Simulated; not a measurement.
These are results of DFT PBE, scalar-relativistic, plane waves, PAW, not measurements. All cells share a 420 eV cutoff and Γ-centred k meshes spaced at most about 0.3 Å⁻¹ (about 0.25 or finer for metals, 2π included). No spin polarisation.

Each guess is relaxed in cell and atoms at zero pressure, on a coarse mesh first where it starts far from rest and then on a converged one. The steps can't lower the symmetry of the start, but it can rise. Energies are static (0 K, no zero-point motion).

This guess for HfSi isn't its lowest structure:

```xyz
2
Lattice="3.2220 0.0000 0.0000 -1.6110 2.7903 0.0000 0.0000 0.0000 3.1367" Properties=species:S:1:pos:R:3 pbc="T T T"
Hf    1.6110    0.9301    1.5684
Si    0.0000    0.0000    0.0000
```

Question: What does it relax into?

Answer: P-6m2 at 14.1 Å³/atom → P-6m2 at 18.2 Å³/atom. Conventional cell: a = 3.126 Å, c = 4.301 Å. Hf has 6 Si at 2.81 Å and 6 Hf at 3.13 Å; around Si lie 6 Hf at 2.81 Å and 6 Si at 3.13 Å.

```
Hf Si
1.0
     3.12559    0.00000    0.00000
    -1.56279    2.70684    0.00000
     0.00000    0.00000    4.30085
Hf Si
1 1
Direct
  0.66667 0.33333 0.50000
  0.00000 0.00000 0.00000
```

Question: Compare it with the lowest HfSi structure at this level.

Answer: It lies 0.45 eV/atom above the lowest of the 10 forms computed, a structure that the Crystallography Open Database (COD) lists, of the FeB type. Space group Pnma (No. 62), orthorhombic, a = 6.897 Å, b = 3.795 Å, c = 5.248 Å. Hf is surrounded by 7 Si at 2.71–2.89 Å; around Si lie 2 Si at 2.47 Å and 7 Hf at 2.71–2.89 Å. That form has 17.2 Å³/atom and no gap on its mesh, nor has the guess's end. Counting Si atoms around Hf (those within 1.25 times the shortest such distance or 1.15 times the sum of covalent radii), the guess's end has Hf 6 and the lowest form has Hf 7. The lowest form holds Si–Si chains (shortest 2.47 Å); in the guess's end the shortest Si–Si distance is 3.13 Å.

These runs have no spin–orbit coupling, which can matter for Hf. Some candidate types were left out of the draw beforehand, so a known form may be missing.

The relaxation keeps the tungsten carbide-type arrangement and mainly stretches it along c, relieving Hf–Si contacts that were too short at the start. The result is still far from competitive, probably because this framework suits a small, isolated non-metal such as carbon better than silicon, which is larger and tends to link to itself. In the FeB-type form, silicon forms zigzag chains, with Si–Si contacts somewhat longer than in elemental silicon, while keeping close contact with hafnium. This suggests that stretched Si–Si bonding and Hf d–Si p bonding together account for its advantage. Counting two-bonded silicon as Si²⁻ leaves hafnium with electrons beyond those needed for the chains, consistent with the absence of a gap.

The FeB-type form is also the denser of the two, so moderate compression should not favour the hexagonal structure. Because the hexagonal symmetry fixes the atomic positions and keeps silicon atoms equally spaced, the relaxation could not test chain formation, and its endpoint may be a saddle point rather than a metastable phase.
